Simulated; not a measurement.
**AgI: ab initio molecular dynamics**

Computed with DFT PBE, scalar-relativistic, plane waves, PAW. Settings: plane waves to 420 eV, k-mesh 2×2×2 (shifted by 0.5, 0.5, 0.5 steps), Fermi–Dirac smearing 0.069 eV. The mesh is coarse. Spin–orbit coupling is left out, which matters for the heavy elements here. No spin polarisation.

16 atoms, starting at 1.02 times the perfect crystal's volume (space group Fm-3m, not the usual structure, the cell as given, not relaxed at this level); constant energy, velocities drawn at 800 K, fixed cell; 15 steps of 6 fs. The run is short and not equilibrated. The time step is on the long side.

First frame:

```yaml
crystal:
  lattice:
    - [-6.20986, 0.00000, 6.20986]
    - [-6.20986, -6.20986, 0.00000]
    - [0.00000, -6.20986, 6.20986]
  atoms:
    - { symbol: Ag, position: [0.00000, 0.50000, 0.00000] }
    - { symbol: Ag, position: [0.00000, 0.00000, 0.00000] }
    - { symbol: Ag, position: [0.00000, 0.50000, 0.50000] }
    - { symbol: Ag, position: [0.00000, 0.00000, 0.50000] }
    - { symbol: Ag, position: [0.50000, 0.50000, 0.00000] }
    - { symbol: Ag, position: [0.50000, 0.00000, 0.00000] }
    - { symbol: Ag, position: [0.50000, 0.50000, 0.50000] }
    - { symbol: Ag, position: [0.50000, 0.00000, 0.50000] }
    - { symbol: I, position: [0.25000, 0.75000, 0.25000] }
    - { symbol: I, position: [0.25000, 0.25000, 0.25000] }
    - { symbol: I, position: [0.25000, 0.75000, 0.75000] }
    - { symbol: I, position: [0.25000, 0.25000, 0.75000] }
    - { symbol: I, position: [0.75000, 0.75000, 0.25000] }
    - { symbol: I, position: [0.75000, 0.25000, 0.25000] }
    - { symbol: I, position: [0.75000, 0.75000, 0.75000] }
    - { symbol: I, position: [0.75000, 0.25000, 0.75000] }
```

* Mean temperature over the second half: 511 K
* Mean pressure over the second half (kinetic part included): 0.7 GPa
* Mean potential energy above the perfect crystal (as given, at volume ratio 1; besides heat the difference comes from the volume, 2 % larger; its own run had another smearing, without effect beside its gap): 37 meV/atom
* Drift of the conserved energy over the run: 0.088 meV/atom
* Mean-square drift of Ag from first to last step (mean shift of all atoms removed): 0.13 Å²
* Mean-square drift of I from first to last step (mean shift of all atoms removed): 0.07 Å²

Pair distribution functions g(r), second half of the run, up to half the cell's height:

| r (Å) | Ag-I |
| --- | --- |
| 2.65 | 0.0 |
| 2.75 | 1.5 |
| 2.85 | 3.6 |
| 2.95 | 4.6 |
| 3.05 | 6.6 |
| 3.15 | 4.9 |
| 3.25 | 3.6 |
| 3.35 | 3.2 |
| 3.45 | 1.1 |

Along the run (potential energy from its first value; pressure with the kinetic part):

```csv
t (fs),T (K),ΔE_pot (meV/atom),P (GPa)
0.0,800,0.0,-0.4
6.0,797,0.4,-0.4
12.0,788,1.4,-0.4
18.0,773,3.2,-0.3
24.0,754,5.6,-0.3
30.0,729,8.7,-0.2
36.0,699,12.2,-0.1
42.0,666,16.2,0.1
48.0,631,20.5,0.2
54.0,594,25.0,0.3
60.0,556,29.6,0.5
66.0,520,34.0,0.6
72.0,486,38.1,0.8
78.0,456,41.7,0.9
84.0,431,44.7,1.0
90.0,412,47.0,1.1
```

Cost: 1 run of about 4.8 core-minutes (earlier runs that led there not counted), on Intel Xeon Platinum 8488C (Sapphire Rapids) (shared hosts).